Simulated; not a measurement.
Relax this structure to zero stress and force, keeping its symmetry:

```xyz
5
Lattice="4.1427 0.0000 0.0000 -2.0713 3.5876 0.0000 0.0000 0.0000 5.0403" Properties=species:S:1:pos:R:3 pbc="T T T"
Al    0.0000    0.0000    0.0000
Al    0.0000    2.3918    1.7701
Al    2.0713    1.1959    3.2702
Cu    0.0000    2.3918    4.2347
Cu    2.0713    1.1959    0.8056
```

Level of theory: DFT PBE+D3(BJ), scalar-relativistic, plane waves, PAW.

Cutoff 420 eV; k points 12×12×8 on the computed 5-atom cell (Γ-centred); Gaussian smearing, width 0.10 eV; no spin polarisation.

What does it relax to?

The volume falls by 0.64 Å³/atom to 14.34 Å³/atom, and the energy falls by 9.5 meV/atom. Final structure:
```
CELL_PARAMETERS angstrom
4.08143 0.00000 0.00000
-2.04072 3.53463 0.00000
0.00000 0.00000 4.97033
ATOMIC_POSITIONS crystal
Al 0.00000 0.00000 0.00000
Al 0.33333 0.66667 0.35193
Al 0.66667 0.33333 0.64807
Cu 0.33333 0.66667 0.84062
Cu 0.66667 0.33333 0.15938
```

Time and hardware: the PBE+D3(BJ) cell relaxation behind this (5 atoms in its input) took 65 s (wall time) on one thread (processor not recorded). The program was a development build.
